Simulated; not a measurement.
input.yaml for HfH2

```yaml
crystal:
  lattice:
    - [-1.739, 1.739, 2.1805]
    - [1.739, -1.739, 2.1805]
    - [1.739, 1.739, -2.1805]
  atoms:
    - { symbol: Hf, position: [0.0, 0.0, 0.0], spin: 4.0 }
    - { symbol: H, position: [0.75, 0.25, 0.5] }
    - { symbol: H, position: [0.25, 0.75, 0.5] }
basis:
  ecutwfc: 420
kpoints:
  mp_grid: { grid: [6, 6, 6] }
hamiltonian:
  xc: pbesol
scf:
  occupations: { method: gaussian, width: 0.1 }
  lower_state_search: "off"
output:
  forces: true
  stress: true
  eigenvalues: true
  populations: true
magnetization:
  spin_polarized: true
```

Command:

```bash
dft run input.yaml --threads 1 --pin off --max-ram 1331MiB --backend cpu --events-out ev --progress --plain --runs-dir out
```

From the log (HF is the Harris–Foulkes energy, dr2 the density residual in eV):

```text
Pseudopotential: Hf, paw, valence charge 26, recommended cutoff 420 eV (normal)
Pseudopotential: H, paw, valence charge 1, recommended cutoff 420 eV (normal)
Crystal: 3 atoms, lattice volume = 26.376 Å³
Basis set: ecut = 420 eV, 519 PW (Γ), exchange–correlation on 48×48×48 points (8 copies of the dense FFT grid, shifted against one another)
Bands: 20, of which v1, the nominal top of the filled ones, is band 14 counted from 1 (13 counted from 0)
Symmetry: 16 space group operations
Space group: I4/mmm (ITA 139), of the structure as read, at distance tolerance 3.0e-5 Å
k-points: 30 of 216
PAW frozen core: Hf, regenerated for the run's functional, and the local potential with it (the file was generated under x = pbe(κ = 0.804, μ = 0.2195), c = pbe(β = 0.0667))
Initial density: superposition of atomic densities
Starting moments: Σ|m| = 4 μB on 1 of 3 sites
SCF iter   1: HF=-15630.233853 eV  Δρ=2.84e-1 (↑2.84e-1 ↓2.13e-1) dr2=2.55e0  dr2_m=1.46e1  M=0.312 μB ∫|m|=0.345 μB
spin=Collinear: Kerker preconditioning applied to the charge; magnetization (m = ρ↑ − ρ↓) channel mixes plain (no charge-response kernel on spin).
SCF iter   2: HF=-15630.621945 eV  Δρ=2.00e-1 (↑2.00e-1 ↓1.53e-1) dr2=1.32e0  dr2_m=7.31e0  M=0.244 μB ∫|m|=0.274 μB
SCF iter   3: HF=-15630.495276 eV  Δρ=1.23e-1 (↑1.23e-1 ↓1.23e-1) dr2=3.73e-2  dr2_m=3.62e0  M=0.211 μB ∫|m|=0.238 μB
SCF iter   4: HF=-15630.709554 eV  Δρ=8.87e-2 (↑8.48e-2 ↓8.87e-2) dr2=9.47e-3  dr2_m=1.81e0  M=0.172 μB ∫|m|=0.194 μB
   ...
SCF iter  13: F=-15630.964727 eV  HF=-15630.964727 eV  Δρ=1.48e-5 (↑1.36e-5 ↓1.48e-5) dr2=8.57e-9  dr2_m=4.75e-8  M=0.000 μB ∫|m|=0.000 μB
SCF iter  14: F=-15630.964727 eV  HF=-15630.964727 eV  Δρ=1.37e-6 (↑1.28e-6 ↓1.37e-6) dr2=7.09e-10  dr2_m=2.75e-10  M=0.000 μB ∫|m|=0.000 μB
SCF iter  15: F=-15630.964727 eV  HF=-15630.964727 eV  Δρ=2.74e-7 (↑2.74e-7 ↓2.61e-7) dr2=7.42e-11  dr2_m=4.05e-12  M=0.000 μB ∫|m|=0.000 μB
WARN: the starting moments were not kept: the SCF closed with an absolute magnetisation of 3.4e-6 μB, where they sum to 4 μB in size (1 site). That is at most 0.1 of that sum. Measured as dr2_m measures the in/out step, that magnetisation stands 1.8e-12 eV from none, at or under the dr2_threshold of 1.0e-7 eV: it is no larger than a step whose dr2_m would equal this threshold. The system may hold no moment …
SCF 1 converged in 15 iterations: F = -15630.964727 eV  dr2 = 7.42e-11
SCF converged after 15 iterations
Magnetization: 0.0000 μB (14.0000 up, 14.0000 down)
Absolute magnetization: 0.0000 μB (∫|ρ↑−ρ↓|, with the PAW one-centre terms)
Per-site moments (μB) at R_I (Å): [(8.0157e-7, 0.8466), (5.6215e-8, 0.8466), (5.6215e-8, 0.8466)]
Free energy (F): -15630.964727 eV
E sigma→0 (E₀):  -15630.962437 eV
Entropy (-TS):   -0.004580 eV (-1.527 meV/atom)
Fermi energy:    18.174899 eV
--- Forces (eV/Å), atoms counted from 1 ---
  atom   1  Hf    -0.00000000     0.00000000     0.00000000
  atom   2  H      0.00000000    -0.00000000     0.00000000
  atom   3  H     -0.00000000     0.00000000     0.00000000
--- Stress (GPa, compression-positive) ---
       -4.370479       0.000000      -0.000000
        0.000000      -4.370479      -0.000000
        0.000000       0.000000      -6.274783
  P = ⅓ Tr σ = -5.0052 GPa (-50.052 kbar)
```

The inputs are trials, many of them unsound on purpose. Their numbers show the effect of the settings and aren't properties of the material. The starting moments weren't kept.

Wall-clock times with 3 atoms in the input: PBE single point, 3.3 s; PBEsol single point, 8.4 s. They ran on one thread (processor not recorded). Each time covers all that its run computed. The program was a development build.
